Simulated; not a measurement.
Crystal: Pb.

```
Pb
1.0
     0.00000    2.47502    2.47502
     2.47502    0.00000    2.47502
     2.47502    2.47502    0.00000
Pb
1
Direct
  0.00000 0.00000 0.00000
```

Base run:

| Quantity | Value |
| --- | --- |
| Program | unnamed code |
| Functional | r2SCAN |
| Potentials or basis | all-electron LAPW, scalar-relativistic |
| Cutoff | 154 eV |
| Density cutoff | 617 eV |
| Basis error allowed | 0.001 eV/atom |
| k mesh | 9 × 9 × 9 |
| Occupations | fermi-dirac, width 0.05 eV |
| Spin | no spin polarisation |

Its results: pressure 1.1 GPa.

Question: The run is repeated on the same cell with these changes: functional from r2SCAN to BLYP. What comes out?

Answer: Pressure 5.9 GPa.

Not every run made on this cell is shown here.

Wall times: BLYP band structure, 4.6 s; r2SCAN band structure, 6.7 s. They ran on one thread of Arm Neoverse V1. Each time covers all that its run computed. The hosts were shared, and the program was a development build.
